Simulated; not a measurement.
Debugging a convergence test of the k-point mesh of ZnO, space group P6_3mc (unnamed code's Python interface).

Run as a notebook:

In [1]:
```python
from dataclasses import dataclass

import dft as az
```

In [2]:
```python
@dataclass(frozen=True)
class RunConfig:
    mixing_beta: float = 1.9
    max_iterations: int = 60
```

In [3]:
```python
settings = RunConfig()
```

In [4]:
```python
cell = (
    az.Lattice.from_parameters(3.24931, 3.24931, 5.20571, alpha=90, beta=90, gamma=120)
    .space_group(186)
    .atom("Zn", [1 / 3, 2 / 3, 0.5])
    .atom("O", [2 / 3, 1 / 3, 0.37901])
)
```

In [5]:
```python
cell.resolved().tree()["lattice"]
```
Out [5]:
```text
((3.24931, 0.0, 0.0), (-1.6246549999999993, 2.8139850047708146, 0.0),
 (3.187578044394684e-16, 5.521047125982634e-16, 5.205710000000001))
```

In [6]:
```python
calc = cell.calculation()
calc = calc.pseudopotentials("paw")
calc = calc.functional(az.Functional.PBE)
calc = calc.occupations(az.OccupationsMethod.FIXED)
calc = calc.basis(35 * az.Ry)
calc = calc.mixing("anderson", beta=settings.mixing_beta, ndim=2)
calc = calc.scf(max_iterations=settings.max_iterations)
```

In [7]:
```python
rows = []
for value in [(3, 3, 2), (4, 4, 2), (5, 5, 3), (6, 6, 4), (8, 8, 5), (10, 10, 6)]:
    r = calc.kpoints(*value).run().report
    rows.append((value, r["free_energy_ev"] / len(r["lattice"]["sites"]), r["n_iterations"], r["n_kpoints"]))
```
```text
Traceback (most recent call last):
  File "<cell 7>", line 3, in <module>
    r = calc.kpoints(*value).run().report
        ~~~~~~~~~~~~~~~~~~~~~~~~^^
  ...
dft.RefusalError: invalid value for `scf.mixing.beta`: must be finite and in (0, 1]; got 1.9
```

Find the fault and give the corrected session.

The fault: the mixing step is too large. The change:

```diff
--- before
+++ after
@@
 class RunConfig:
-    mixing_beta: float = 1.9
     max_iterations: int = 60
@@
 calc = calc.basis(35 * az.Ry)
-calc = calc.mixing("anderson", beta=settings.mixing_beta, ndim=2)
 calc = calc.scf(max_iterations=settings.max_iterations)
```

Notebook, run cell by cell (the value of a cell's last expression is shown):

(earlier cells as before)

```python
@dataclass(frozen=True)
class RunConfig:
    max_iterations: int = 60
```

```python
settings = RunConfig()
```

```python
cell = (
    az.Lattice.from_parameters(3.24931, 3.24931, 5.20571, alpha=90, beta=90, gamma=120)
    .space_group(186)
    .atom("Zn", [1 / 3, 2 / 3, 0.5])
    .atom("O", [2 / 3, 1 / 3, 0.37901])
)
```

```python
cell.resolved().tree()["lattice"]
```

    ((3.24931, 0.0, 0.0), (-1.6246549999999993, 2.8139850047708146, 0.0),
     (3.187578044394684e-16, 5.521047125982634e-16, 5.205710000000001))

```python
calc = cell.calculation()
calc = calc.pseudopotentials("paw")
calc = calc.functional(az.Functional.PBE)
calc = calc.occupations(az.OccupationsMethod.FIXED)
calc = calc.basis(35 * az.Ry)
calc = calc.scf(max_iterations=settings.max_iterations)
```

```python
rows = []
for value in [(3, 3, 2), (4, 4, 2), (5, 5, 3), (6, 6, 4), (8, 8, 5), (10, 10, 6)]:
    r = calc.kpoints(*value).run().report
    rows.append((value, r["free_energy_ev"] / len(r["lattice"]["sites"]), r["n_iterations"], r["n_kpoints"]))
```

    

```python
print("        mesh   F/atom (eV)    iterations      k-points")
for row in rows:
    print(f"{str(row[0]):>12s}  {row[1]:12.5f}  {row[2]:12d}  {row[3]:12d}")

# the last row is the reference
for row in rows[:-1]:
    shift = 1000 * (row[1] - rows[-1][1])
    print(f"{row[0]}: {shift:+.2f} meV/atom" + ("  (within 2 meV)" if abs(shift) < 2 else ""))
```

            mesh   F/atom (eV)    iterations      k-points
       (3, 3, 2)   -1943.39075             7             6
       (4, 4, 2)   -1943.41409             7             8
       (5, 5, 3)   -1943.41933             7            10
       (6, 6, 4)   -1943.42066             7            21
       (8, 8, 5)   -1943.42113             7            30
     (10, 10, 6)   -1943.42120             7            56
    (3, 3, 2): +30.46 meV/atom
    (4, 4, 2): +7.11 meV/atom
    (5, 5, 3): +1.87 meV/atom  (within 2 meV)
    (6, 6, 4): +0.54 meV/atom  (within 2 meV)
    (8, 8, 5): +0.08 meV/atom  (within 2 meV)

Notes:
- The structure is a deposited one; some such entries were measured under pressure or heat, so a shift against it needn't be the functional's error alone.
- Shifts are counted from the finest mesh, which is itself no proven limit.
- Run time: 17 s on 1 thread of Arm Neoverse V1, on a shared host, peak memory 0.4 GiB.

(Lines on the test bed's own set-up are left out of the output.)
